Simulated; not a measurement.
An input (plane waves, PAW) for EuZn₂P₂ that has something wrong with it:

```yaml
crystal:
  lattice:
    - [4.086252897164, 0.0, 0.0]
    - [-2.043126448582, 3.538798815231, 0.0]
    - [0.0, 0.0, 6.8633702577]
  atoms:
    - { symbol: Eu, position: [0.0, 0.0, 0.0], spin: 7.0 }
    - { symbol: P, position: [0.6666666666667, 0.3333333333333, 0.7333199867] }
    - { symbol: P, position: [0.3333333333333, 0.6666666666667, 0.2666800133] }
    - { symbol: Zn, position: [0.6666666666667, 0.3333333333333, 0.3646895398] }
    - { symbol: Zn, position: [0.3333333333333, 0.6666666666667, 0.6353104602] }
basis:
  ecutwfc: "400 K"
  ecutrho_ratio: 4
kpoints:
  mp_grid: { grid: [8, 8, 4] }
hamiltonian:
  xc: pbe
scf:
  occupations: { method: gaussian, width: 0.05 }
  max_iter: 100
output:
  forces: true
  stress: true
magnetization:
  spin_polarized: true
```

Launched as:
```sh
dft run input.yaml --threads 4 --pin off --max-ram 7168MiB --backend cpu --events-out ev --progress --plain --runs-dir out
```

Task: What is wrong with it?

Result: A cutoff in the wrong unit. Against the sound input: basis.ecutwfc: 420 → "400 K" (the cap on iterations is only a precaution).

What the program printed:

```
Error: inconsistent input (basis.ecutwfc, kpoints): the smallest per-k basis holds n_pw = 0 plane waves (k-point 1, counted from 0 among those solved) but the deck needs at least 29 band(s) per channel, and no run solves more bands than the smallest per-k basis has plane waves; raise basis.ecutwfc until the smallest per-k basis, which caps the automatic band count, holds at least 29 plane waves
```

The input was refused before any iteration. It ran for 0.09 s on 4 threads of AMD EPYC 7R43 64-Core Processor (Zen 3), with other jobs on the host, peak memory 0.1 GiB. The run before the change (PBE, 420 eV, 8×8×4 mesh) gave:

```tsv
run	P (GPa)	gap on the mesh (eV)	cell moment (μB)	largest force component (eV/Å)
sound	0.0	metal	7.00	0.007
```

The two runs also differ in their start: the sound one had the moments 7.39, 0.00, 0.00, 0.00, 0.00 μB typed, and went on from the state of an earlier run.

The chain of runs began from a structure of the Materials Project database, expanded in volume; all values here are this work's own. Such entries can be computed or ordered models and not known phases.

Of that run: Semilocal functionals without a Hubbard U often give a metal, as here, for f-electron compounds that are insulators. The run wasn't fully tested for a lower electronic state.
